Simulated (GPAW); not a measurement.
BaFeO3:

```
Ba Fe O
1.0
     4.02000    0.00000    0.00000
     0.00000    4.02000    0.00000
     0.00000    0.00000    4.02000
Ba Fe O
1 1 3
Direct
  0.00000 0.00000 0.00000
  0.50000 0.50000 0.50000
  0.50000 0.00000 0.50000
  0.00000 0.50000 0.50000
  0.50000 0.50000 0.00000
```

Base run:

```yaml
Program: GPAW 26.7.0
Functional: PBEsol
Potentials_or_basis: PAW data sets generated in the run's folder for this functional
Cutoff: 800 eV
Basis: pw
k_mesh: 6 × 6 × 6
Occupations: fermi-dirac, width 0.05 eV
Spin: collinear spin, ferromagnetic start
Starting_moments: "[0.0, 3.0, 0.0, 0.0, 0.0] μB"
Hubbard_terms: Fe d U = 2 eV
```

Its results: pressure -8.1 GPa; net moment 4.08 μB per cell; site moments Ba +0.01; Fe +3.57; O +0.09 μB.

**Question.** After a change of settings the same cell gave: pressure -9.0 GPa; net moment 4.05 μB per cell; site moments Ba +0.01; Fe +3.40; O +0.11 μB. Which change was it?
A. hubbard terms from Fe d U = 2 eV to Fe d U = 4 eV
B. hubbard terms from Fe d U = 2 eV to none
C. hubbard terms from Fe d U = 2 eV to Fe d U = 1 eV

**Answer.** C.

Caveats: a cell with one magnetic atom can't hold antiferromagnetic order, which such compounds often take.

Wall-clock times with 5 atoms in the input: PBEsol+U band structure (6 runs), 3 to 4.1 min each; PBEsol band structure, 3.6 min. They ran on one thread of Intel Xeon 6975P-C (Granite Rapids). Each time covers all that its run computed. The hosts were shared with other jobs, which can slow a run.
